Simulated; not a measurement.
# GaN: Be on a Ga site

Theory: DFT LDA, scalar-relativistic, plane waves, PAW. Run with 420 eV cutoff, 2×2×2 k-mesh, shifted by half a step, Gaussian smearing of 0.01 eV, collinear spin in charge 0 alone.

Host crystal, relaxed:

```
Ga N
1.0
     3.15180    0.00000    0.00000
    -1.57590    2.72954    0.00000
     0.00000    0.00000    5.13848
Ga N
2 2
Direct
  0.66667 0.33333 0.49930
  0.33333 0.66667 0.99930
  0.66667 0.33333 0.87570
  0.33333 0.66667 0.37570
```

Supercell of 36 atoms, rows in host cell vectors: -2 -1 1; 1 -1 1; 1 2 1. Atoms relax at the host's cell from a start displaced at random by 0.06 Å near the defect, so other minima may exist. The cell is small, so energies carry finite-size errors of tenths of an eV. The host's Kohn–Sham gap is 2.13 eV. Charged cells are corrected for image charges with the computed static dielectric tensor (mean 10.0) and aligned with the host's potential at far atoms (alignment terms reach 0.36 eV). No band-filling term is added, and the Fermi level counts from the host's valence band top.

Starting moments were lost in some runs.

Defect: Be on a Ga site at (0.667, 0.333, 0.499) of the host cell.

Problem. Does the neutral defect carry a moment, and how do its surroundings relax?

Solution. It adds no moment. The nearest neighbours before are 4 N at 1.93 Å; after relaxation the atoms near the site are 1 N at 1.79 Å, 3 N at 1.82 Å; the largest move is 0.12 Å.

Problem. Charges 0, -1 were computed. Which is stable where in the gap?

Solution. Among the charges computed the stable one is 0 at the valence band top, changing to -1 at 0.12 eV. In charge 0 the cell has partly filled bands: a level of the defect may be part filled, the carrier may sit in the host's bands, or levels may cross between the k points, so transitions that involve it are doubtful. Levels between neighbouring charges: (0/-1) 0.12 eV.

Cost: 3 runs of about 15 core-minutes in all, on Intel Xeon Processor @ 2.70GHz (shared hosts).